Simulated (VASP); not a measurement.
# TlBi2: relaxation of cell and atoms with revPBE+D3(BJ)

Crystal: TlBi2.

```
Bi Tl
1.0
     5.70866    0.00000    0.00000
    -2.85433    4.94385    0.00000
     0.00000    0.00000    3.39376
Bi Tl
2 1
Direct
  0.33333 0.66667 0.50000
  0.66667 0.33333 0.50000
  0.00000 0.00000 0.00000
```

The cell is a database's computed one.

```
Program                : VASP 6.6.1
Task                   : relaxation of cell and atoms
Functional             : revPBE
Dispersion             : D3(BJ)
Potentials or basis    : VASP PAW PBE potentials, release 64 (Bi_d, Tl_d)
Cutoff                 : 600 eV
k mesh                 : 6 × 6 × 8
Occupations            : fermi-dirac, width 0.05 eV
Spin                   : no spin polarisation
Further INCAR settings : ALGO = Fast; EDIFF = 1e-06; IBRION = 2; EDIFFG = -0.01; NSW = 60; ISIF = 3
```

```
Relaxed volume                         : 30.40 Å³/atom
Relaxed cell                           : a = 5.614 Å, b = 5.614 Å, c = 3.341 Å, α = 90.00°, β = 90.00°, γ = 120.00°
Space group after relaxing (to 0.05 Å) : P6/mmm (No. 191)
Energy gained by relaxing              : 9.8 meV/atom
Ionic steps                            : 6
Pressure after relaxing                : 0.0 GPa
Band gap on the k mesh                 : none (metal or under the smearing width)
Dispersion energy per atom             : -0.807 eV
```

The path:
| step | energy change (eV) | largest force (eV/Å) | pressure (GPa) | volume (Å³) |
| --- | --- | --- | --- | --- |
| 1 | 0.0000 | 0.0000 | -2.00 | 95.78 |
| 2 | -0.0279 | 0.0000 | 0.53 | 90.36 |
| 3 | -0.0293 | 0.0000 | -0.02 | 91.32 |
| 4 | -0.0293 | 0.0000 | 0.02 | 91.23 |
| 5 | -0.0293 | 0.0000 | 0.03 | 91.22 |
| 6 | -0.0293 | 0.0000 | 0.03 | 91.21 |

Final structure:
```cif
data_structure
_symmetry_space_group_name_H-M 'P 1'
_symmetry_Int_Tables_number 1
_cell_length_a 5.6143
_cell_length_b 5.6143
_cell_length_c 3.3412
_cell_angle_alpha 90.000
_cell_angle_beta 90.000
_cell_angle_gamma 120.000
_cell_volume 91.21
loop_
_atom_site_label
_atom_site_type_symbol
_atom_site_fract_x
_atom_site_fract_y
_atom_site_fract_z
_atom_site_occupancy
Bi1 Bi 0.33333 0.66667 0.50000 1
Bi2 Bi 0.66667 0.33333 0.50000 1
Tl1 Tl 0.00000 0.00000 0.00000 1
```

Levels at points of the mesh, in eV from the Fermi level:
```csv
k point,band 20,band 21,band 22,band 23,band 24,band 25
"(0.00, 0.00, 0.00)",-3.48,-2.17,-2.17,2.13,5.54,6.48
"(0.50, 0.00, 0.00)",-0.61,-0.17,1.77,2.82,3.29,3.36
"(0.00, 0.00, 0.50)",-2.01,-1.97,-1.97,-0.48,1.34,1.34
"(0.50, 0.00, 0.50)",-2.89,-2.71,-2.51,1.07,2.26,2.34
```

It took 4.7 min on 1 thread of Intel(R) Xeon(R) 6975P-C (Granite Rapids), with other jobs on the host, peak memory 0.32 GiB.

Caveat: the PAW data sets were made with another functional, which shifts forces and pressure a little; spin-orbit coupling is left out, which moves the levels of the heavy elements; pairwise dispersion overbinds metals, which lowers pressure and volume.
